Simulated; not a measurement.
The system is HfC.

```
CELL_PARAMETERS angstrom
3.34287 0.00000 0.00000
-1.67143 2.89501 0.00000
0.00000 0.00000 5.20271
ATOMIC_POSITIONS crystal
Hf 0.33333 0.66667 0.25000
Hf 0.66667 0.33333 0.75000
C 0.00000 0.00000 0.50000
C 0.00000 0.00000 0.00000
```

The cell comes from a database or a generator and needn't be the stable form of this composition.

Base run:

| Property | Result |
| --- | --- |
| Program | unnamed code |
| Functional | r2SCAN |
| Potentials or basis | all-electron LAPW, scalar-relativistic |
| Cutoff | 278 eV |
| Density cutoff | 1111 eV |
| Basis error allowed | 0.002 eV/atom |
| k mesh | 9 × 9 × 5 |
| Occupations | fermi-dirac, width 0.05 eV |
| Spin | no spin polarisation |

Its results: pressure -2.7 GPa.

The run is repeated on the same cell with these changes: functional from r2SCAN to LDA. What comes out?

Pressure -12.5 GPa.

Not every run made on this cell is shown here.

Wall-clock times with 4 atoms in the input: LDA band structure, 19 s; r2SCAN band structure, 22 s. They ran on 2 threads of Arm Neoverse V2. Each time covers all that its run computed. The hosts were shared with other jobs. The program was a development build.
